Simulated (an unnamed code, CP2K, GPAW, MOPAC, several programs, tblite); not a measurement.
# AgI (Iodargyrite) from cheap methods to r2SCAN, part 2 of 2

Aim: run AgI (Iodargyrite) through methods of unlike cost and see what each gets, and at what price.

Several programs; a static lattice, no spin polarisation. The steps go on from the part before.

## Step 5: PBE/DZVP (small basis, CP2K 2026.2)

A small atomic basis brings errors of its own in gap and pressure, and the grid adds noise to the pressure.

Input file run.inp:

```
&GLOBAL
 PROJECT run
 RUN_TYPE ENERGY_FORCE
 PRINT_LEVEL LOW
&END GLOBAL
&FORCE_EVAL
 METHOD QS
 STRESS_TENSOR ANALYTICAL
 &DFT
  BASIS_SET_FILE_NAME BASIS_MOLOPT
  POTENTIAL_FILE_NAME GTH_POTENTIALS
  &QS
   EXTRAPOLATION USE_GUESS
  &END QS
  &MGRID
   CUTOFF 350
   REL_CUTOFF 50
  &END MGRID
  &XC
   &XC_FUNCTIONAL PBE
   &END XC_FUNCTIONAL
  &END XC
  &KPOINTS
   SCHEME MONKHORST-PACK 5 5 3
   SYMMETRY F
   FULL_GRID F
  &END KPOINTS
  &SCF
   ADDED_MOS 10
   EPS_SCF 1e-6
   MAX_SCF 80
   &DIAGONALIZATION
   &END DIAGONALIZATION
   &MIXING
    METHOD BROYDEN_MIXING
    ALPHA 0.3
   &END MIXING
   &SMEAR
    METHOD FERMI_DIRAC
    ELECTRONIC_TEMPERATURE [K] 232
   &END SMEAR
   &PRINT
    &ITERATION_INFO
    &END ITERATION_INFO
   &END PRINT
  &END SCF
  &PRINT
   &BAND_STRUCTURE
    FILE_NAME bands.bs
    ADDED_MOS 6
    &KPOINT_SET
     UNITS B_VECTOR
     SPECIAL_POINT 0.00000000 0.00000000 0.00000000
     NPOINTS 0
    &END KPOINT_SET
    &KPOINT_SET
     UNITS B_VECTOR
     SPECIAL_POINT 0.50000000 0.00000000 0.00000000
     NPOINTS 0
    &END KPOINT_SET
    &KPOINT_SET
     UNITS B_VECTOR
     SPECIAL_POINT 0.33333333 0.33333333 0.00000000
     NPOINTS 0
    &END KPOINT_SET
    &KPOINT_SET
     UNITS B_VECTOR
     SPECIAL_POINT 0.00000000 0.00000000 0.50000000
     NPOINTS 0
    &END KPOINT_SET
    &KPOINT_SET
     UNITS B_VECTOR
     SPECIAL_POINT 0.50000000 0.00000000 0.50000000
     NPOINTS 0
    &END KPOINT_SET
    &KPOINT_SET
     UNITS B_VECTOR
     SPECIAL_POINT 0.33333333 0.33333333 0.50000000
     NPOINTS 0
    &END KPOINT_SET
    &KPOINT_SET
     UNITS B_VECTOR
     SPECIAL_POINT 0.25000000 0.00000000 0.00000000
     NPOINTS 0
    &END KPOINT_SET
    &KPOINT_SET
     UNITS B_VECTOR
     SPECIAL_POINT 0.00000000 0.25000000 0.00000000
     NPOINTS 0
    &END KPOINT_SET
    &KPOINT_SET
     UNITS B_VECTOR
     SPECIAL_POINT 0.00000000 0.00000000 0.25000000
     NPOINTS 0
    &END KPOINT_SET
    &KPOINT_SET
     UNITS B_VECTOR
     SPECIAL_POINT 0.25000000 0.25000000 0.00000000
     NPOINTS 0
    &END KPOINT_SET
    &KPOINT_SET
     UNITS B_VECTOR
     SPECIAL_POINT 0.25000000 0.00000000 0.25000000
     NPOINTS 0
    &END KPOINT_SET
    &KPOINT_SET
     UNITS B_VECTOR
     SPECIAL_POINT 0.00000000 0.25000000 0.25000000
     NPOINTS 0
    &END KPOINT_SET
    &KPOINT_SET
     UNITS B_VECTOR
     SPECIAL_POINT 0.25000000 0.25000000 0.25000000
     NPOINTS 0
    &END KPOINT_SET
   &END BAND_STRUCTURE
  &END PRINT
 &END DFT
 &SUBSYS
  &CELL
   A 4.65074212 0.00000000 0.00000000
   B -2.32537106 4.02766083 0.00000000
   C 0.00000000 -0.00000000 7.59971631
  &END CELL
  &COORD
   SCALED
   Ag 0.66666667 0.33333333 0.62752382
   Ag 0.33333333 0.66666667 0.12752382
   I 0.66666667 0.33333333 0.00247618
   I 0.33333333 0.66666667 0.50247618
  &END COORD
  &KIND Ag
   BASIS_SET DZVP-MOLOPT-SR-GTH
   POTENTIAL GTH-PBE
  &END KIND
  &KIND I
   BASIS_SET DZVP-MOLOPT-SR-GTH
   POTENTIAL GTH-PBE
  &END KIND
 &END SUBSYS
 &PRINT
  &STRESS_TENSOR
  &END STRESS_TENSOR
  &FORCES
  &END FORCES
 &END PRINT
&END FORCE_EVAL
```

On the command line:

```sh
> cp2k.psmp -i run.inp
```

Standard output, shortened:

```text
[...]
 CP2K| version string:                                       CP2K version 2026.2
[...]
                             - Atoms:                                          4
[...]
                             - Spherical basis functions:                     76
[...]
 Number of electrons:                                                         36
[...]
  *** SCF run converged in    11 steps ***
[...]
  Overlap energy of the core charge distribution:               0.00000000185294
  Self energy of the core charge distribution:               -169.13314927846116
  Core Hamiltonian energy:                                     50.78926114360449
  Hartree energy:                                              37.49669360189854
  Exchange-correlation energy:                                -16.18495370152134
  Electronic entropic energy:                                  -0.00000000000000
  Fermi energy:                                                 0.09754092267603
  Total energy:                                               -97.03214823262651
  Total energy (extrapolated to T->0):                        -97.03214823262651
[...]
 ENERGY| Total FORCE_EVAL ( QS ) energy [hartree]            -97.032152428941359
[...]
```

Gap 1.41 eV; pressure 1.5 GPa.

Further single points at scaled volumes (the reference cell, shape and fractional coordinates held; logs not shown):

| volume (Å³/atom) | energy (meV/atom, from the lowest) |
| --- | --- |
| 31.32 | 114.3 |
| 33.45 | 42.2 |
| 35.59 | 8.0 |
| 37.72 | 0.0 |
| 39.86 | 10.3 |

A third-order Birch-Murnaghan fit gives V₀ = 37.46 Å³ an atom and B₀ = 25 GPa, with shape and fractional coordinates held.

## Step 6: coarse PBE (low cutoff and mesh, the unnamed code)

Input file input.yaml:

```yaml
crystal:
  lattice:
    - [4.6507421231, 0.0, 0.0]
    - [-2.3253710616, 4.0276608251, 0.0]
    - [0.0, 0.0, 7.5997163055]
  atoms:
    - { symbol: Ag, position: [0.6666666667, 0.3333333333, 0.6275238171] }
    - { symbol: Ag, position: [0.3333333333, 0.6666666667, 0.1275238171] }
    - { symbol: I, position: [0.6666666667, 0.3333333333, 0.0024761829] }
    - { symbol: I, position: [0.3333333333, 0.6666666667, 0.5024761829] }
kpoints:
  mp_grid: { grid: [3, 3, 2] }
  band_path:
    path:
      - [0.0, 0.0, 0.0]
      - [0.5, 0.0, 0.0]
      - [0.3333333333, 0.3333333333, 0.0]
      - [0.0, 0.0, 0.5]
      - [0.5, 0.0, 0.5]
      - [0.3333333333, 0.3333333333, 0.5]
    npoints: 1
hamiltonian:
  xc: pbe
scf:
  occupations: { method: fermi_dirac, width: 0.02 }
  n_extra_bands: 5
output:
  forces: true
  stress: true
  eigenvalues: true
basis:
  ecutwfc: 260
```

On the command line:

```sh
> dft run input.yaml --threads 2 --pin off --max-ram 2764MiB --backend cpu --events-out ev --progress --plain --runs-dir out
```

Standard output, shortened:

```text
Warning: basis.ecutwfc = 260 eV is below the records' recommended 420 eV, and the density's cutoff is lower with it unless basis.ecutrho_ratio is high enough to keep the records' density cutoff: compare with a run at a higher cutoff
Warning: RAYON_NUM_THREADS=2 ignored (pool sized by the plan → 2); use --threads N
scf.n_extra_bands = 5 over 36 filled bands (N_el = 72.0): the run solves 41 bands
[...]
Pseudopotentials: kind: paw
Pseudopotential: Ag, paw, valence charge 19, recommended cutoff 420 eV (normal), Ag.paw
[...]
Free energy (F): -30204.982644 eV
[...]
E sigma→0 (E₀):  -30204.982644 eV
Fermi energy:    6.935553 eV
[...]
--- Forces (eV/Å), atoms counted from 1 ---
  atom   1  Ag    -0.00000000    -0.00000000     0.03042365
  atom   2  Ag     0.00000000     0.00000000     0.03042365
  atom   3  I     -0.00000000    -0.00000000    -0.03042568
  atom   4  I      0.00000000     0.00000000    -0.03042568
[...]
--- Stress (GPa, compression-positive) ---
        1.617233      -0.000000       0.000000
       -0.000000       1.617233       0.000000
        0.000000       0.000000       1.262141
  P = ⅓ Tr σ = 1.4989 GPa (14.989 kbar)
--- Band table (eV; the first three rows and the last of 6) ---
[...]
```

Wall time 1.7 s (2 threads of Arm Neoverse V1, shared host); peak memory 0.3 GiB.

Gap 1.38 eV; pressure 1.5 GPa.

Further single points at scaled volumes (the reference cell, shape and fractional coordinates held; logs not shown):

| volume (Å³/atom) | energy (meV/atom, from the lowest) |
| --- | --- |
| 32.74 | 76.8 |
| 34.17 | 44.7 |
| 35.59 | 19.6 |
| 37.01 | 0.0 |
| 38.44 | 2.4 |
| 39.86 | 16.1 |

No fit is made from these points.

## Step 7: PBE (plane waves, the unnamed code)

input.yaml: that of step 6 with these lines changed.

```diff
@@ -11,3 +11,3 @@
 kpoints:
-  mp_grid: { grid: [3, 3, 2] }
+  mp_grid: { grid: [6, 6, 4] }
   band_path:
@@ -24,3 +24,3 @@
 scf:
-  occupations: { method: fermi_dirac, width: 0.02 }
+  occupations: { method: fixed }
   n_extra_bands: 5
@@ -30,3 +30 @@
   eigenvalues: true
-basis:
-  ecutwfc: 260
```

On the command line:

```sh
> dft run input.yaml --threads 2 --pin off --max-ram 2764MiB --backend cpu --events-out ev --progress --plain --runs-dir out
```

Standard output:

```text
Warning: RAYON_NUM_THREADS=2 ignored (pool sized by the plan → 2); use --threads N
scf.n_extra_bands = 5 over 36 filled bands (N_el = 72.0): the run solves 41 bands
Engine: dft, aarch64-unknown-linux-gnu
Pseudopotentials: kind: paw
Pseudopotential: Ag, paw, valence charge 19, recommended cutoff 420 eV (normal), Ag.paw
Pseudopotential: I, paw, valence charge 17, recommended cutoff 420 eV (normal), I.paw
Functional definition: PBE
  parameter kappa = 0.804
  parameter beta = 0.06672455060314922
  exchange = pbe_x(kappa = kappa, mu = beta*pi^2/3)
  correlation = pbe_c(beta = beta)
Crystal: 4 atoms, lattice volume = 142.355 Å³
Basis set: ecut = 420 eV, 2779 PW (Γ), exchange–correlation on 64×64×108 points (8 copies of the dense FFT grid, shifted against one another)
Bands: 41, of which v1, the nominal top of the filled ones, is band 36 counted from 1 (35 counted from 0)
Symmetry: 12 space group operations
Space group: P63mc (ITA 186), of the structure as read, at distance tolerance 5.2e-5 Å
k-points: 21 of 144 (time reversal used)
Non-local potential: Ag, projectors of the file, l = 0: 3, l = 1: 2, l = 2: 2, l = 3: 1
Non-local potential: I, projectors of the file, l = 0: 2, l = 1: 2, l = 2: 2, l = 3: 2
PAW form: soft (Blöchl's): semilocal exchange-correlation on the pseudo side does not see the compensation charge
PAW one-centre angular grid: Ag, 590 points (default); XC on 64 Gauss nodes
PAW one-centre angular grid: I, 590 points (default); XC on 64 Gauss nodes
Initial density: superposition of atomic densities (neutral atoms: chi_scale 0, normalization atom), corrected by the library's trained network
Initial wavefunctions: pseudopotential atomic-orbital guess
Functional: x = pbe(κ = 0.804, μ = 0.2195149727645171), c = pbe(β = 0.06672455060314922)
SCF iter   1: F=—  HF=-30208.003200 eV  |F-HF|=—  |Δ(HF+E_count)|=         —  Δρ=9.32e-4  dr2=2.27e-3  ethr=1.77e-3  ⟨swp⟩=5.2  Hψ=2888  notcnv=0  defer=62
preconditioner: auto → Resta (q_TF=auto, 2.435 Å⁻¹)  ε∞=5.7  [insulator: Δε(μ)=1.361 eV  Ē_g=8.574 eV  n_scr=34 (ndim 8)  ℏωp=18.7 eV  f_vac=0.230  ε∞_Penn≈5.7]
SCF iter   2: F=—  HF=-30208.004048 eV  |F-HF|=—  |Δ(HF+E_count)|=   8.48e-4  Δρ=6.14e-4  dr2=9.10e-4  ethr=3.15e-6  ⟨swp⟩=3.0  Hψ=1614  notcnv=0  defer=63
SCF iter   3: F=—  HF=-30208.004105 eV  |F-HF|=—  |Δ(HF+E_count)|=   5.73e-5  Δρ=4.25e-4  dr2=2.19e-4  ethr=1.26e-6  ⟨swp⟩=2.2  Hψ=1594  notcnv=0  defer=63
SCF iter   4: F=—  HF=-30208.004086 eV  |F-HF|=—  |Δ(HF+E_count)|=   1.95e-5  Δρ=1.24e-4  dr2=2.12e-5  ethr=3.05e-7  ⟨swp⟩=2.0  Hψ=1176  notcnv=0  defer=63
SCF iter   5: F=—  HF=-30208.004127 eV  |F-HF|=—  |Δ(HF+E_count)|=   4.11e-5  Δρ=4.66e-5  dr2=5.03e-6  ethr=2.95e-8  ⟨swp⟩=2.1  Hψ=1173  notcnv=0  defer=62
SCF iter   6: F=—  HF=-30208.004135 eV  |F-HF|=—  |Δ(HF+E_count)|=   8.49e-6  Δρ=1.31e-5  dr2=3.25e-7  ethr=6.99e-9  ⟨swp⟩=2.0  Hψ=1218  notcnv=0  defer=63
SCF iter   7: F=-30208.004136 eV  HF=-30208.004136 eV  |F-HF|=4.11e-8  |Δ(HF+E_count)|=   5.53e-7  Δρ=7.77e-6  dr2=9.68e-8  ethr=1.39e-10  ⟨swp⟩=13.5  Hψ=4490  notcnv=0
SCF 1 converged in 7 iterations: F = -30208.004136 eV  dr2 = 9.68e-8
NSCF: frozen V_eff on 6 k-points
SCF converged after 7 iterations
Free energy (F): -30208.004136 eV
Harris-Foulkes:  -30208.004136 eV  (|F-HF|=4.11e-8)
Internal energy: -30208.004136 eV  (E = F + TS)
E sigma→0 (E₀):  -30208.004136 eV
Fermi energy:    6.247776 eV
--- Per-component energies (eV) ---
  E_band       = -1588.870371
  E_kinetic    = 1433.088773
  E_local      = -11210.111619  (includes V_loc(G=0)·N_el)
  E_nonlocal   = -15.984221
  E_hartree    = 5295.785182
  E_xc         = -622.579779
  E_vxc        = -722.475707  (∫ρ·V_xc dr)
  E_paw        = -17442.238246  (= ΣΔE_a)
  E_vpaw       = -1664.987896  (= ΣTr[D̂ρ^β])
  E_aug_tail   = 0.000573  (compensation charges beyond the density's cutoff)
  E_ewald      = -7645.964798
  E_smearing   = -0.000000  (= −TS)
  E_closure    = -0.000000  (closes the sum)
  Σ components = -30208.004136   (vs F -30208.004136, Δ=0.00e0)
--- Forces (eV/Å), atoms counted from 1 ---
  atom   1  Ag    -0.00000000    -0.00000000    -0.00023920
  atom   2  Ag     0.00000000     0.00000000    -0.00023920
  atom   3  I     -0.00000000    -0.00000000     0.00024450
  atom   4  I      0.00000000     0.00000000     0.00024450
  max |Σ_I F_I| component: 1.06e-5 eV/Å
--- Stress (GPa, compression-positive) ---
        0.625901      -0.000000       0.000000
       -0.000000       0.625901      -0.000000
       -0.000000      -0.000000       0.655754
  P = ⅓ Tr σ = 0.6359 GPa (6.359 kbar)
--- Band table (eV; the first three rows and the last of 21) ---
[... 4 lines left out ...]
```

It took 8.1 s on 2 threads of Arm Neoverse V1, shared host; peak memory 0.4 GiB.

Gap 1.37 eV; pressure 0.6 GPa.

An earlier relaxation at this level, not shown, gives 36.44 Å³ an atom.

Further single points at scaled volumes (its own cell, shape and fractional coordinates held; logs not shown):

| volume (Å³/atom) | energy (meV/atom, from the lowest) |
| --- | --- |
| 34.25 | 11.9 |
| 35.34 | 2.7 |
| 36.44 | 0.0 |
| 37.53 | 2.6 |
| 38.62 | 9.5 |

A third-order Birch-Murnaghan fit gives V₀ = 36.42 Å³ an atom and B₀ = 26 GPa, with shape and fractional coordinates held.

## Step 8: r2SCAN (plane waves, the unnamed code)

input.yaml: that of step 7 with these lines changed.

```diff
@@ -22,3 +22,3 @@
 hamiltonian:
-  xc: pbe
+  xc: r2scan
 scf:
```

On the command line:

```sh
> dft run input.yaml --threads 2 --pin off --max-ram 2764MiB --backend cpu --events-out ev --progress --plain --runs-dir out
```

Standard output:

```text
Warning: RAYON_NUM_THREADS=2 ignored (pool sized by the plan → 2); use --threads N
scf.n_extra_bands = 5 over 36 filled bands (N_el = 72.0): the run solves 41 bands
Engine: dft, aarch64-unknown-linux-gnu
Pseudopotentials: kind: paw
Pseudopotential: Ag, paw, valence charge 19, recommended cutoff 500 eV (meta_gga), Ag.paw
Pseudopotential: I, paw, valence charge 17, recommended cutoff 500 eV (meta_gga), I.paw
Functional definition: r2SCAN
  parameter k0 = 0.174
  parameter k1 = 0.065
  parameter a1 = 4.9479
  exchange = r2scan_x(k0 = k0, k1 = k1, a1 = a1)
  correlation = r2scan_c
Crystal: 4 atoms, lattice volume = 142.355 Å³
Basis set: ecut = 500 eV, 3657 PW (Γ), exchange–correlation on 144×144×240 points (64 copies of the dense FFT grid, shifted against one another)
Bands: 41, of which v1, the nominal top of the filled ones, is band 36 counted from 1 (35 counted from 0)
Symmetry: 12 space group operations
Space group: P63mc (ITA 186), of the structure as read, at distance tolerance 5.2e-5 Å
k-points: 21 of 144 (time reversal used)
Non-local potential: Ag, projectors of the file, l = 0: 3, l = 1: 2, l = 2: 2, l = 3: 1
Non-local potential: I, projectors of the file, l = 0: 2, l = 1: 2, l = 2: 2, l = 3: 2
PAW form: soft (Blöchl's): semilocal exchange-correlation on the pseudo side does not see the compensation charge
PAW frozen core: Ag, regenerated for the run's functional (the file was generated under x = pbe(κ = 0.804, μ = 0.2195149727645171), c = pbe(β = 0.06672455060314922))
PAW frozen core: I, regenerated for the run's functional (the file was generated under x = pbe(κ = 0.804, μ = 0.2195149727645171), c = pbe(β = 0.06672455060314922))
PAW one-centre angular grid: Ag, 590 points (default); XC on 160 Gauss nodes
PAW one-centre angular grid: I, 590 points (default); XC on 160 Gauss nodes
Initial density: superposition of atomic densities (neutral atoms: chi_scale 0, normalization atom), corrected by the library's trained network
Initial wavefunctions: pseudopotential atomic-orbital guess
Functional: x = r2scan, c = r2scan; τ floored in thin density (d = 2e-4 eV/Å³)
SCF iter   1: F=—  HF=-30265.170665 eV  |F-HF|=—  |Δ(HF+E_count)|=         —  Δρ=6.02e-3  dr2=4.73e-2  dr2_τ=6.81e-3  ethr=1.77e-3  ⟨swp⟩=5.2  Hψ=2893  notcnv=0  defer=62
preconditioner: auto → Resta (q_TF=auto, 2.435 Å⁻¹)  ε∞=5.2  [insulator: Δε(μ)=1.872 eV  Ē_g=9.150 eV  n_scr=34 (ndim 8)  ℏωp=18.7 eV  f_vac=0.231  ε∞_Penn≈5.2]
SCF iter   2: F=—  HF=-30265.167061 eV  |F-HF|=—  |Δ(HF+E_count)|=   3.60e-3  Δρ=2.69e-3  dr2=4.30e-3  dr2_τ=1.30e-3  ethr=6.57e-5  ⟨swp⟩=3.0  Hψ=1449  notcnv=0  defer=62
SCF iter   3: F=—  HF=-30265.168218 eV  |F-HF|=—  |Δ(HF+E_count)|=   1.16e-3  Δρ=1.16e-3  dr2=1.01e-3  dr2_τ=7.31e-5  ethr=5.97e-6  ⟨swp⟩=2.4  Hψ=1072  notcnv=0  defer=62
SCF iter   4: F=—  HF=-30265.168765 eV  |F-HF|=—  |Δ(HF+E_count)|=   5.47e-4  Δρ=1.93e-4  dr2=9.08e-5  dr2_τ=2.40e-6  ethr=1.40e-6  ⟨swp⟩=2.0  Hψ=1261  notcnv=0  defer=62
SCF iter   5: F=—  HF=-30265.168740 eV  |F-HF|=—  |Δ(HF+E_count)|=   2.47e-5  Δρ=7.45e-5  dr2=7.70e-6  dr2_τ=2.47e-7  ethr=1.26e-7  ⟨swp⟩=2.0  Hψ=1219  notcnv=0  defer=61
SCF iter   6: F=—  HF=-30265.168743 eV  |F-HF|=—  |Δ(HF+E_count)|=   2.72e-6  Δρ=1.22e-5  dr2=4.32e-7  dr2_τ=5.72e-9  ethr=1.07e-8  ⟨swp⟩=2.0  Hψ=1545  notcnv=0  defer=62
SCF iter   7: F=-30265.168744 eV  HF=-30265.168744 eV  |F-HF|=6.01e-9  |Δ(HF+E_count)|=   4.54e-7  Δρ=4.60e-6  dr2=4.12e-8  dr2_τ=1.41e-9  ethr=1.39e-10  ⟨swp⟩=13.3  Hψ=4501  notcnv=0
SCF 1 converged in 7 iterations: F = -30265.168744 eV  dr2 = 4.12e-8
NSCF: frozen V_eff on 6 k-points
SCF converged after 7 iterations
Free energy (F): -30265.168744 eV
Harris-Foulkes:  -30265.168744 eV  (|F-HF|=6.01e-9)
Internal energy: -30265.168744 eV  (E = F + TS)
E sigma→0 (E₀):  -30265.168744 eV
Fermi energy:    5.961405 eV
--- Per-component energies (eV) ---
  E_band       = -1658.565955
  E_kinetic    = 1433.416804
  E_local      = -11218.248756  (includes V_loc(G=0)·N_el)
  E_nonlocal   = -11.971638
  E_hartree    = 5301.793208
  E_xc         = -594.550886
  E_vxc        = -799.581208  (∫ρ·V_xc dr)
  E_paw        = -17528.770219  (= ΣΔE_a)
  E_vpaw       = -1719.859026  (= ΣTr[D̂ρ^β])
  E_aug_tail   = 0.000057  (compensation charges beyond the density's cutoff)
  E_vtau       = 54.072638  (kinetic-family band-sum trace: ∫τ·v_τ [+ j·A + Jᵃ·Aᵃ] dr)
  E_ewald      = -7645.964798
  E_core_change = -0.872515  (= ΣΔE_core)
  E_smearing   = -0.000000  (= −TS)
  E_closure    = -0.000000  (closes the sum)
  Σ components = -30265.168744   (vs F -30265.168744, Δ=0.00e0)
--- Forces (eV/Å), atoms counted from 1 ---
  atom   1  Ag    -0.00000000    -0.00000000    -0.00050094
  atom   2  Ag     0.00000000     0.00000000    -0.00050094
  atom   3  I     -0.00000000    -0.00000000     0.00052900
  atom   4  I      0.00000000     0.00000000     0.00052900
  max |Σ_I F_I| component: 5.61e-5 eV/Å
--- Stress (GPa, compression-positive) ---
       -0.007535      -0.000000      -0.000000
       -0.000000      -0.007535       0.000000
       -0.000000       0.000000      -0.010727
  P = ⅓ Tr σ = -0.0086 GPa (-0.086 kbar)
--- Band table (eV; the first three rows and the last of 21) ---
[... 4 lines left out ...]
```

Wall time 14 s (2 threads of Arm Neoverse V1, shared host); peak memory 0.69 GiB.

Gap 1.86 eV; pressure 0.0 GPa.

An earlier relaxation at this level, not shown, gives 35.59 Å³ an atom.

Further single points at scaled volumes (its own cell, shape and fractional coordinates held; logs not shown):

| volume (Å³/atom) | energy (meV/atom, from the lowest) |
| --- | --- |
| 33.45 | 13.1 |
| 34.52 | 3.0 |
| 35.59 | 0.0 |
| 36.66 | 2.8 |
| 37.72 | 10.4 |

A third-order Birch-Murnaghan fit gives V₀ = 35.58 Å³ an atom and B₀ = 29 GPa, with shape and fractional coordinates held.

## Step 9: Cost against accuracy

Run the same way but not shown above: GFN1-xTB (tblite), PBE/single-zeta, PBE/SZV, GLLB-SC.

Gap and time are those of the single point on the reference cell; the volume comes from each method's relaxation, or else from its energy curve; the modulus is at fixed shape. Times are rough (shared host). GLLB-SC's gap includes its derivative discontinuity.

| method | kind | gap (eV) | volume (Å³/atom) | B₀ (GPa) | atoms computed | CPU time |
| --- | --- | --- | --- | --- | --- | --- |
| PM6 | semi-empirical | – | – | – | 72 | – |
| PM7 | semi-empirical | 4.15 | 34.31 | 65 | 72 | – |
| GFN1-xTB (tblite) | tight binding | 2.66 | 36.15 | 42 | 72 | – |
| GFN2-xTB (tblite) | tight binding | 5.56 | 37.75 | 35 | 72 | – |
| PBE/DZVP | small basis | 1.41 | 37.46 | 25 | 4 | – |
| PBE/single-zeta | small basis | 1.14 | – | – | 4 | – |
| PBE/SZV | small basis | 1.74 | – | – | 4 | – |
| coarse PBE | low cutoff and mesh | 1.38 | – | – | 4 | 3.2 s |
| GLLB-SC | model potential | 2.56 | – | – | 4 | – |
| PBE | plane waves | 1.37 | 36.44 | 26 | 4 | 16 s |
| r2SCAN | plane waves | 1.86 | 35.59 | 29 | 4 | 28 s |

## Step 10: Results

The summary covers parts 1 to 2.

```
                                               quantity                                                   value
                                                 r2SCAN                   gap 1.86 eV, 35.59 Å³/atom, B₀ 29 GPa
         gap: nearest and farthest of the other methods        PBE/SZV (-0.13 eV), GFN2-xTB (tblite) (+3.70 eV)
      volume: nearest and farthest of the other methods  GFN1-xTB (tblite) (+1.6 %), GFN2-xTB (tblite) (+6.1 %)
bulk modulus: nearest and farthest of the other methods                          PBE/DZVP (-14 %), PM7 (+123 %)
```

In words: For the gap, of the 8 methods compared (full PBE left aside), PBE/SZV comes nearest to r2SCAN and GFN2-xTB (tblite) is farthest. Among the 4 methods compared for the volume (full PBE left aside), GFN1-xTB (tblite) is nearest to r2SCAN and GFN2-xTB (tblite) farthest. For the bulk modulus, of the 4 methods compared (full PBE left aside), PBE/DZVP comes nearest to r2SCAN and PM7 is farthest. A minimal basis or a coarse cutoff and mesh shifts results by its own error, so closeness to r2SCAN can be chance. Cluster runs see only the k-points that fold onto the zone centre, so their gaps can miss the band edges. GLLB-SC is compared with its derivative discontinuity added. PM6 ended in an unphysical state and is left out of the comparison. No volume is given for PBE/single-zeta, PBE/SZV, coarse PBE, which can hide a larger miss. r2SCAN is a yardstick, not the truth: it usually gives gaps below the measured ones. Spin-orbit coupling is left out throughout.
